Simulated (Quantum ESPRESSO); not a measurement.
The system is RbH.

```
Rb H
1.0
     0.00000    3.01850    3.01850
     3.01850    0.00000    3.01850
     3.01850    3.01850    0.00000
Rb H
1 1
Direct
  0.00000 0.00000 0.00000
  0.50000 0.50000 0.50000
```

Program: Quantum ESPRESSO 7.5. Alike in all runs: task dielectric tensor; level PBE; potentials or basis PseudoDojo 0.4.1 SR PBE standard; no spin polarisation; cell as given; cutoff (eV) 980; smearing fermi-dirac 0.05 eV. Hardware: 1 thread of Arm Neoverse V1, with other jobs on the host.

Q: Order these runs on this cell by their wall time, lowest first.
A. k mesh 2 × 2 × 2; mesh quality coarse
B. k mesh 10 × 10 × 10; mesh quality not flagged
C. k mesh 4 × 4 × 4; mesh quality coarse

A: A (17 s), C (38 s), B (200 s).

Caveats: some runs use coarse meshes; on a mesh that holds Γ this program's dielectric tensor can be off by some percent beyond the error of the mesh.
